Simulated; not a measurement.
PtS:

```
Pt S
1.0
     3.49446    0.00000    0.00000
     0.00000    3.49446    0.00000
     0.00000    0.00000    6.11629
Pt S
2 2
Direct
  0.00000 0.50000 0.00000
  0.50000 0.00000 0.50000
  0.00000 0.00000 0.25000
  0.00000 0.00000 0.75000
```

The cell comes from a database or a generator and needn't be the stable form of this composition.

| Item | Value |
| --- | --- |
| Program | unnamed code |
| Task | relaxation of cell and atoms |
| Functional | PBEsol |
| Dispersion | D4 |
| Potentials or basis | built-in PAW |
| Cutoff | 420 eV (not typed: the program's choice for these potentials) |
| k mesh | 8 × 8 × 5 |
| Occupations | fermi-dirac, width 0.05 eV |
| Spin | no spin polarisation |

At the start: volume 18.67 Å³/atom.

**Question.** How do energy, volume and symmetry change on relaxing?

**Answer.** It ends after 4 steps and the volume is 18.02 Å³/atom (-3.5 %); space group P4_2/mmc (No. 131, to 0.05 Å).

The path:
| step | energy change (eV) | largest force (eV/Å) | volume (Å³) |
| --- | --- | --- | --- |
| 1 | 0.0000 | 0.0000 | 74.69 |
| 2 | -0.0436 | 0.0000 | 71.71 |
| 3 | -0.0443 | 0.0000 | 72.08 |
| 4 | -0.0436 | 0.0000 | 72.08 |

Final structure:
```
CELL_PARAMETERS angstrom
3.44703 0.00000 0.00000
0.00000 3.44703 0.00000
0.00000 0.00000 6.06596
ATOMIC_POSITIONS crystal
Pt 0.00000 0.50000 0.00000
Pt 0.50000 0.00000 0.50000
S 0.00000 0.00000 0.25000
S 0.00000 0.00000 0.75000
```

Caveat: the plane-wave basis is chosen anew once the cell has moved, so the energies of steps on either side of that aren't comparable; the PAW data sets come from PBE, with cores solved anew for the run's functional, which leaves a small shift of forces and pressure.

Cost: a run of the PBEsol+D4 cell relaxation behind this (4 atoms in its input) took 15 s of wall time on one thread of Intel Xeon at 2.3 GHz, with a peak memory of 0.41 GiB. Launch command: `dft run input.yaml --threads 1 --pin off --max-ram 3584MiB --backend cpu --events-out ev --progress --plain --runs-dir out`. The host was shared, and the program was a development build.
